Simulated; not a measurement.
Input and command of a plane-wave DFT calculation:

```yaml
crystal:
  lattice:
    - [1.500843248, 0.8665122532, 5.76671378]
    - [-1.500843248, 0.8665122532, 5.76671378]
    - [0.0, -1.7330245065, 5.76671378]
  atoms:
    - { symbol: Al, position: [0.8200669541, 0.8200669541, 0.8200669541] }
    - { symbol: Al, position: [0.30673961, 0.30673961, 0.30673961] }
    - { symbol: O, position: [0.97182741, 0.97182741, 0.97182741] }
    - { symbol: O, position: [0.41787587, 0.41787587, 0.41787587] }
    - { symbol: O, position: [0.19349481, 0.19349481, 0.19349481] }
basis:
  ecutwfc: 420
kpoints:
  mp_grid: { grid: [12, 12, 12] }
hamiltonian:
  xc: lda
scf:
  occupations: { method: gaussian, width: 0.05 }
output:
  forces: true
  stress: true
  eigenvalues: true
```

```bash
dft run input.yaml --threads 1 --pin off --max-ram 2560MiB --backend cpu --events-out ev --progress --plain --runs-dir out
```

Processor: Oxide Virtual Turin-like Processor (Zen 5), 1 thread, on a host shared with other jobs.

Question: Estimate time, memory and problem size.

Answer: About 4.3 s on 1 thread of Oxide Virtual Turin-like Processor (Zen 5) (shared host), peak memory 0.45 GiB. It solves 17 bands at 189 k points (the mesh reduced by symmetry) with about 841 plane waves, in 6 SCF iterations.
